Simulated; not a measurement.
# CdS under changes of volume

One of the cells (45.635 Å³/atom); the others are scaled copies at fixed shape and fractional positions:

```
CELL_PARAMETERS angstrom
4.26117 0.00000 0.00000
-2.13058 3.69028 0.00000
0.00000 0.00000 5.80417
ATOMIC_POSITIONS crystal
Cd 0.00000 0.00000 0.44269
S 0.66667 0.33333 0.43431
```

Measurements of this composition are mostly on another form, of space group No. 186.

| Item | Value |
| --- | --- |
| Program | unnamed code |
| Functional | r2SCAN |
| Potentials or basis | all-electron LAPW, scalar-relativistic |
| Cutoff | 262 eV (chosen from the basis error) |
| Basis error allowed | 0.001 eV/atom |
| k mesh | 7 × 7 × 5 |
| Occupations | fermi-dirac, width 0.05 eV |
| Spin | no spin polarisation |

```tsv
volume (Å³/atom)	energy over the lowest point (meV/atom)	pressure (GPa)	gap on the mesh (eV)	largest force (eV/Å)
42.897	4.60	1.1	2.01	0.002
43.810	0.34	0.4	1.98	0.004
44.722	0.00	-0.3	1.95	0.010
45.635	3.16	-0.8	1.91	0.016
46.548	9.45	-1.4	1.88	0.021
47.460	18.54	-1.8	1.84	0.025
48.373	?	?	?	?
```

**Question.** What does the run at 48.373 Å³/atom give?

**Answer.** Energy over the lowest point 30.12 meV/atom; pressure -2.2 GPa; gap on the mesh 1.80 eV; largest force 0.029 eV/Å.

Worked out: A Birch-Murnaghan fit of order 3 (a polynomial in V^(-2/3)) to the other rows has its minimum at 44.35 Å³/atom with B0 = V·E''(V) = 31 GPa and B' = 4.4 at fixed shape and positions, which overstates the stiffness. It gives 30.14 meV/atom at 48.373 Å³/atom, against the run's 30.12, and -dE/dV = -2.2 GPa, against -2.2. A straight line through the other rows of the gap, of slope -1.68 eV per unit of ln V, extrapolates to 1.81 eV, against the run's 1.80.

Energies are extrapolated to zero smearing.

Caveats: an odd mesh through Γ misses points on the zone boundary, where band edges often lie. Spin-orbit coupling on Cd is left out.

Run times: 7 timed runs behind this (r2SCAN single point; inputs of 2 atoms) took 50 to 53 s of wall time each (median 51 s), on one thread of Arm Neoverse N1. Launch command: `dft run input.yaml --threads 1 --pin off --max-ram 3072MiB --backend cpu --events-out ev --progress --plain --runs-dir out`. The hosts were shared, and the program was a development build.
